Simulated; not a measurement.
Input of a run:

File input.yaml:

```yaml
crystal:
  lattice:
    - [3.56, 0.0, 0.0]
    - [0.0, 3.56, 0.0]
    - [0.0, 0.0, 3.56]
  atoms:
    - { symbol: "Y", position: [0.0, 0.0, 0.0] }
    - { symbol: Zn, position: [0.5, 0.5, 0.5] }
hamiltonian:
  xc: pbesol
  pseudopotentials: { kind: paw }
kpoints:
  mp_grid: { grid: [8, 8, 8] }
scf:
  occupations: { method: fermi_dirac, width: 0.05 }
output:
  forces: true
  stress: true
  eigenvalues: true
  write_density: true
  write_potential: true
  elf: true
  volumetric_format: npy
relax:
  f_tol: 0.01
  max_steps: 40
  cell: { stress_tol: 0.05 }
```

Potentials or basis: built-in PAW.

The run is started by

```bash
$ dft run input.yaml --threads 2 --pin off --max-ram 5632MiB --backend cpu --events-out ev --progress --plain --runs-dir out
```

Estimate the relaxed volume.

21.87 Å³/atom.

Predict the band gap on the k mesh.

none (metal or under the smearing width).

Estimate the relaxed cell.

a = 3.523 Å, b = 3.523 Å, c = 3.523 Å, α = 90.00°, β = 90.00°, γ = 90.00°.

Estimate the space group after relaxing (to 0.05 Å).

Pm-3m (No. 221).

Step by step:
```
step  energy change (eV)  largest force (eV/Å)  volume (Å³)
   1              0.0000                0.0000        45.12
   2             -0.0078                0.0000        43.14
   3             -0.0092                0.0000        43.73
   4             -0.0090                0.0000        43.73
```

Caveat: the plane-wave basis is chosen anew once the cell has moved, so the energies of steps on either side of that aren't comparable; the PAW data sets come from PBE, with cores solved anew for the run's functional, which leaves a small shift of forces and pressure.

The PBEsol cell relaxation behind this (2 atoms in its input) took 3.8 s on 2 threads of Arm Neoverse V1, with a peak memory of 0.33 GiB. The host was shared with other jobs. The program was a development build.
